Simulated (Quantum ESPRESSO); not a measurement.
# Grüneisen parameters and expansion of LiH (Fm-3m)

Which modes of LiH drive its thermal expansion?

What experiment has found for this phase:
- heat capacity C_P per formula unit 28.1 J/mol/K and bulk modulus 33.7 GPa near room temperature (given in “High-Throughput Prediction of Finite-Temperature Properties using the Quasi-Harmonic Approximation”, 2016, arXiv:1603.06924)

Program: Quantum ESPRESSO 7.5. Level of theory: DFT PBE+D3(BJ), scalar-relativistic, plane waves, GBRV ultrasoft pseudopotentials. Results are calculated unless marked as measured.

The database entry behind the starting cell differs from later determinations by our own check (the deuteride, about 0.2 % short), so it need not match the best structure at ambient conditions.

### 1. The structure

It takes space group Fm-3m (No. 225, cubic). Conventional cell: a = 4.074 Å, b = 4.074 Å, c = 4.074 Å, α = 90.00°, β = 90.00°, γ = 90.00°. Nearest to Li lie 6 H at 2.04 Å. Nearest to H lie 6 Li at 2.04 Å. Farther neighbours are not listed.

### 2. A first coarse run

A cheap single point shows whether the cell is a metal or an insulator and how far it is from rest; that sets the k-mesh and the occupations of what follows.

probe.in reads:

```
 &control
    calculation='scf',
    prefix='x',
    outdir='./tmp',
    pseudo_dir='./pseudo',
    tprnfor=.true.,
    tstress=.true.,
    verbosity='high',
 /
 &system
    ibrav=0,
    nat=2,
    ntyp=2,
    ecutwfc=45.0,
    ecutrho=270.0,
    occupations='smearing',
    smearing='gaussian',
    degauss=0.01,
    vdw_corr='grimme-d3',
    dftd3_version=4,
    dftd3_threebody=.false.,
 /
 &electrons
    conv_thr=1.0d-07,
    mixing_beta=0.7,
    electron_maxstep=100,
 /
ATOMIC_SPECIES
 Li      6.9400  Li.upf
 H       1.0080  H.upf
CELL_PARAMETERS angstrom
     0.000000000    2.036750000    2.036750000
     2.036750000    0.000000000    2.036750000
     2.036750000    2.036750000    0.000000000
ATOMIC_POSITIONS crystal
 Li     0.000000000   0.000000000   0.000000000
 H      0.500000000   0.500000000   0.500000000
K_POINTS automatic
 8 8 8 0 0 0
```

Command:

```
$ OMP_NUM_THREADS=1 mpirun -n 8 pw.x -nk 8 -in probe.in > probe.out
```

Log:

```text
Program PWSCF v.7.5

     This program is part of the open-source Quantum ESPRESSO suite
     for quantum simulation of materials; please cite
         "P. Giannozzi et al., J. Phys.:Condens. Matter 21 395502 (2009);
         "P. Giannozzi et al., J. Phys.:Condens. Matter 29 465901 (2017);
         "P. Giannozzi et al., J. Chem. Phys. 152 154105 (2020);
     in publications or presentations arising from this work. More details at

     Message from routine setup:
     using ibrav=0 with symmetry is DISCOURAGED, use correct ibrav instead

     G-vector sticks info
     --------------------
     sticks:   dense  smooth     PW     G-vecs:    dense   smooth      PW
     Sum         559     367    121                 8609     4645     893

     Using Slab Decomposition

     bravais-lattice index     =            0
     lattice parameter (alat)  =       5.4432  a.u.
     unit-cell volume          =     114.0354 (a.u.)^3
     number of atoms/cell      =            2
     number of atomic types    =            2
     number of electrons       =         4.00
     number of Kohn-Sham states=            6
     kinetic-energy cutoff     =      45.0000  Ry
     charge density cutoff     =     270.0000  Ry
     scf convergence threshold =      1.0E-07
     mixing beta               =       0.7000
     number of iterations used =            8  plain     mixing
     Exchange-correlation=  SLA  PW   PBX  PBC
                           (   1   4   3   4   0   0   0)

     celldm(1)=   5.443166  celldm(2)=   0.000000  celldm(3)=   0.000000
     celldm(4)=   0.000000  celldm(5)=   0.000000  celldm(6)=   0.000000

     crystal axes: (cart. coord. in units of alat)
               a(1) = (   0.000000   0.707107   0.707107 )
               a(2) = (   0.707107   0.000000   0.707107 )
               a(3) = (   0.707107   0.707107   0.000000 )

     reciprocal axes: (cart. coord. in units 2 pi/alat)
               b(1) = ( -0.707107  0.707107  0.707107 )
               b(2) = (  0.707107 -0.707107  0.707107 )
               b(3) = (  0.707107  0.707107 -0.707107 )

     PseudoPot. # 1 for Li read from file:
     ./pseudo/Li.upf
     Pseudo is Ultrasoft, Zval =  3.0
     Using radial grid of  751 points,  5 beta functions with:
                l(1) =   0
                l(2) =   0
                l(3) =   0
                l(4) =   1
                l(5) =   1
     Q(r) pseudized with 10 coefficients,  rinner =    1.150   1.150   1.150

     PseudoPot. # 2 for H  read from file:
     ./pseudo/H.upf
     Pseudo is Ultrasoft, Zval =  1.0
     Using radial grid of  615 points,  2 beta functions with:
                l(1) =   0
                l(2) =   0
     Q(r) pseudized with  8 coefficients,  rinner =    0.700

     atomic species   valence    mass     pseudopotential
     Li                3.00     6.94000     Li( 1.00)
     H                 1.00     1.00800     H ( 1.00)

     48 Sym. Ops., with inversion, found

                                    s                        frac. trans.

      isym =  1     identity

 cryst.   s( 1) = (     1          0          0      )
                  (     0          1          0      )
                  (     0          0          1      )

 cart.    s( 1) = (  1.0000000 -0.0000000  0.0000000 )
                  ( -0.0000000  1.0000000  0.0000000 )
                  ( -0.0000000  0.0000000  1.0000000 )

      isym =  2     180 deg rotation - cart. axis [0,0,1]

 cryst.   s( 2) = (     0          1         -1      )
                  (     1          0         -1      )
                  (     0          0         -1      )

 cart.    s( 2) = ( -1.0000000  0.0000000  0.0000000 )
                  (  0.0000000 -1.0000000  0.0000000 )
                  (  0.0000000 -0.0000000  1.0000000 )

      isym =  3     180 deg rotation - cart. axis [0,1,0]

 cryst.   s( 3) = (     0         -1          1      )
                  (     0         -1          0      )
                  (     1         -1          0      )

 cart.    s( 3) = ( -1.0000000 -0.0000000 -0.0000000 )
                  (  0.0000000  1.0000000 -0.0000000 )
                  (  0.0000000  0.0000000 -1.0000000 )

      isym =  4     180 deg rotation - cart. axis [1,0,0]

 cryst.   s( 4) = (    -1          0          0      )
                  (    -1          0          1      )
                  (    -1          1          0      )

 cart.    s( 4) = (  1.0000000  0.0000000 -0.0000000 )
                  ( -0.0000000 -1.0000000 -0.0000000 )
                  ( -0.0000000 -0.0000000 -1.0000000 )

      isym =  5     180 deg rotation - cart. axis [1,1,0]

 cryst.   s( 5) = (    -1          0          1      )
[...]
cart.    s( 5) = ( -0.0000000  1.0000000 -0.0000000 )
[...]
isym =  6     180 deg rotation - cart. axis [1,-1,0]

 cryst.   s( 6) = (     0         -1          0      )
[...]
cart.    s( 6) = (  0.0000000 -1.0000000 -0.0000000 )
[...]
isym =  7      90 deg rotation - cart. axis [0,0,-1]

 cryst.   s( 7) = (     0          1          0      )
[...]
cart.    s( 7) = (  0.0000000  1.0000000  0.0000000 )
[...]
isym =  8      90 deg rotation - cart. axis [0,0,1]

 cryst.   s( 8) = (     1          0         -1      )
[...]
cart.    s( 8) = ( -0.0000000 -1.0000000  0.0000000 )
[...]
isym =  9     180 deg rotation - cart. axis [1,0,1]

 cryst.   s( 9) = (    -1          1          0      )
[...]
cart.    s( 9) = (  0.0000000  0.0000000  1.0000000 )
[...]
isym = 10     180 deg rotation - cart. axis [-1,0,1]

 cryst.   s(10) = (     0          0         -1      )
[...]
cart.    s(10) = ( -0.0000000  0.0000000 -1.0000000 )
[...]
isym = 11      90 deg rotation - cart. axis [0,1,0]

 cryst.   s(11) = (     0          0          1      )
[...]
cart.    s(11) = ( -0.0000000 -0.0000000  1.0000000 )
[...]
isym = 12      90 deg rotation - cart. axis [0,-1,0]

 cryst.   s(12) = (     1         -1          0      )
[...]
cart.    s(12) = (  0.0000000 -0.0000000 -1.0000000 )
[...]
isym = 13     180 deg rotation - cart. axis [0,1,1]

 cryst.   s(13) = (     1          0          0      )
[...]
cart.    s(13) = ( -1.0000000  0.0000000 -0.0000000 )
[...]
isym = 14     180 deg rotation - cart. axis [0,1,-1]

[...]
-43.8859  -2.8275   7.5785  12.5019  14.1770  16.8249

     occupation numbers
     1.0000   1.0000   0.0000   0.0000   0.0000   0.0000

          k =-0.2652-0.4419 0.4419 (   580 PWs)   bands (ev):

[...]
occupation numbers
[...]
k =-0.1768-0.3536 0.3536 (   581 PWs)   bands (ev):

[...]
occupation numbers
[...]
k =-0.0884-0.2652 0.2652 (   582 PWs)   bands (ev):

[...]
occupation numbers
[...]
k = 0.0000-0.1768 0.1768 (   576 PWs)   bands (ev):

[...]
occupation numbers
[...]
k = 0.3536 0.0000 0.0000 (   576 PWs)   bands (ev):

[...]
occupation numbers
[...]
k = 0.4419 0.0884-0.0884 (   581 PWs)   bands (ev):

[...]
occupation numbers
[...]
k =-0.1768-0.5303 0.5303 (   579 PWs)   bands (ev):

[...]
occupation numbers
[...]
k =-0.0884-0.4419 0.4419 (   581 PWs)   bands (ev):

[...]
occupation numbers
[...]
k = 0.0000-0.3536 0.3536 (   590 PWs)   bands (ev):

[...]
k = 0.5303-0.0000 0.0000 (   576 PWs)   bands (ev):

[...]
k =-0.0884-0.6187 0.6187 (   586 PWs)   bands (ev):

[...]
k = 0.0000-0.5303 0.5303 (   588 PWs)   bands (ev):

[...]
k =-0.7071 0.0000 0.0000 (   588 PWs)   bands (ev):

[...]
k = 0.3536 0.1768 0.0000 (   584 PWs)   bands (ev):

[...]
occupation numbers
[...]
k =-0.2652-0.4419 0.6187 (   579 PWs)   bands (ev):

[...]
occupation numbers
[...]
k =-0.1768-0.3536 0.5303 (   578 PWs)   bands (ev):

[...]
occupation numbers
[...]
k =-0.1768-0.5303 0.7071 (   577 PWs)   bands (ev):

[...]
occupation numbers
[...]
k =-0.0884-0.4419 0.6187 (   581 PWs)   bands (ev):

[...]
occupation numbers
[...]
k = 0.0000-0.3536 0.5303 (   578 PWs)   bands (ev):

[...]
occupation numbers
     1.0000   1.0000   0.0000   0.0000   0.0000   0.0000

          k =-0.7071 0.1768-0.0000 (   582 PWs)   bands (ev):

   -43.8675   0.2801   3.9587   8.3156  11.3728  17.2103

     occupation numbers
     1.0000   1.0000   0.0000   0.0000   0.0000   0.0000

          k =-0.7071 0.3536 0.0000 (   604 PWs)   bands (ev):

   -43.8674   0.1798   5.6167   5.6167  11.7835  17.5000

     occupation numbers
     1.0000   1.0000   0.0000   0.0000   0.0000   0.0000

     the Fermi energy is     1.6025 ev

!    total energy              =     -15.72265617 Ry
     estimated scf accuracy    <       0.00000005 Ry
     smearing contrib. (-TS)   =      -0.00000000 Ry
     internal energy E=F+TS    =     -15.72265617 Ry

     The total energy is F=E-TS. E is the sum of the following terms:
     one-electron contribution =      -8.11046035 Ry
     hartree contribution      =       3.36136745 Ry
     xc contribution           =      -4.14490163 Ry
     ewald contribution        =      -6.80545381 Ry
     DFT-D3 Dispersion         =      -0.02320783 Ry

     convergence has been achieved in   5 iterations

     Forces acting on atoms (cartesian axes, Ry/au):

     atom    1 type  1   force =     0.00000000    0.00000000    0.00000000
     atom    2 type  2   force =     0.00000000   -0.00000000   -0.00000000
     The non-local contrib.  to forces
     atom    1 type  1   force =     0.00000000    0.00000000   -0.00000000
     atom    2 type  2   force =     0.00000000   -0.00000000   -0.00000000
     The ionic contribution  to forces
     atom    1 type  1   force =     0.00000000    0.00000000    0.00000000
     atom    2 type  2   force =     0.00000000   -0.00000000    0.00000000
     The local contribution  to forces
     atom    1 type  1   force =    -0.00000000   -0.00000000   -0.00000000
     atom    2 type  2   force =    -0.00000000   -0.00000000   -0.00000000
     The core correction contribution to forces
     atom    1 type  1   force =     0.00000000    0.00000000    0.00000000
     atom    2 type  2   force =     0.00000000    0.00000000    0.00000000
     The Hubbard contrib.    to forces
     atom    1 type  1   force =     0.00000000    0.00000000    0.00000000
     atom    2 type  2   force =     0.00000000    0.00000000    0.00000000
     The SCF correction term to forces
     atom    1 type  1   force =     0.00000000   -0.00000000   -0.00000000
     atom    2 type  2   force =    -0.00000000   -0.00000000    0.00000000

     DFT-D3 dispersion contribution to forces:
     atom    1 type  1   force =     0.00000000    0.00000000    0.00000000
     atom    2 type  2   force =    -0.00000000   -0.00000000   -0.00000000

     Total force =     0.000000     Total SCF correction =     0.000000

     DFT-D3 dispersion Force =     0.000000

     Computing stress (Cartesian axis) and pressure

          total   stress  (Ry/bohr**3)                   (kbar)     P=      -46.43
  -0.00031561   0.00000000   0.00000000          -46.43        0.00        0.00
   0.00000000  -0.00031561   0.00000000            0.00      -46.43        0.00
   0.00000000   0.00000000  -0.00031561            0.00        0.00      -46.43

     kinetic stress (kbar)   3603.01     -0.00      0.00
                               -0.00   3603.01     -0.00
                                0.00     -0.00   3603.01

     local   stress (kbar)    835.99     -0.00      0.00
                               -0.00    835.99      0.00
                                0.00      0.00    835.99

     nonloc. stress (kbar)  -1269.79     -0.00     -0.00
                               -0.00  -1269.79     -0.00
                               -0.00     -0.00  -1269.79

     hartree stress (kbar)   1445.38      0.00      0.00
                                0.00   1445.38      0.00
                                0.00      0.00   1445.38

     exc-cor stress (kbar)  -1703.97      0.00     -0.00
                                0.00  -1703.97     -0.00
                               -0.00     -0.00  -1703.97

     corecor stress (kbar)      0.00      0.00      0.00
                                0.00      0.00      0.00
                                0.00      0.00      0.00

     ewald   stress (kbar)  -2926.33      0.00      0.00
                                0.00  -2926.33      0.00
                                0.00      0.00  -2926.33

     hubbard stress (kbar)      0.00      0.00      0.00
                                0.00      0.00      0.00
                                0.00      0.00      0.00

     DFT-D   stress (kbar)    -30.72     -0.00     -0.00
[...]
XDM     stress (kbar)      0.00      0.00      0.00
[...]
dft-nl  stress (kbar)      0.00      0.00      0.00
                                0.00      0.00      0.00
                                0.00      0.00      0.00

     TS-vdW  stress (kbar)      0.00      0.00      0.00
                                0.00      0.00      0.00
                                0.00      0.00      0.00

     MDB     stress (kbar)      0.00      0.00      0.00
                                0.00      0.00      0.00
                                0.00      0.00      0.00

     3D-RISM stress (kbar)      0.00      0.00      0.00
                                0.00      0.00      0.00
                                0.00      0.00      0.00

     Writing all to output data dir ./tmp/x.save/ :
     XML data file, charge density, pseudopotentials, collected wavefunctions

   JOB DONE.
```

The job ended after 1.1 s (8 MPI ranks of Arm Neoverse V1, shared host).

This step gave:

```
volume per atom   : 8.449 Å³
pressure          : -4.643 GPa
gap on the k-mesh : 3.018 eV
```

The start is under -4.6 GPa at this level and looks like an insulator or semiconductor on this mesh.

(Continued in part 2 of 9.)

[Logs are printed without paths, hosts, clocks, repeated set-up lines and the standing remarks that a program may print on its own settings, such as how far it seeks lower states.]

[Hosts, paths, dates, database ids (printed as entryN), source tags and the programs' standing remarks are cut or masked in the printed files.]

[A step with changed settings may run another functional than the one named; its input shows which.]

[Of the runs on displaced cells, only some may be shown.]
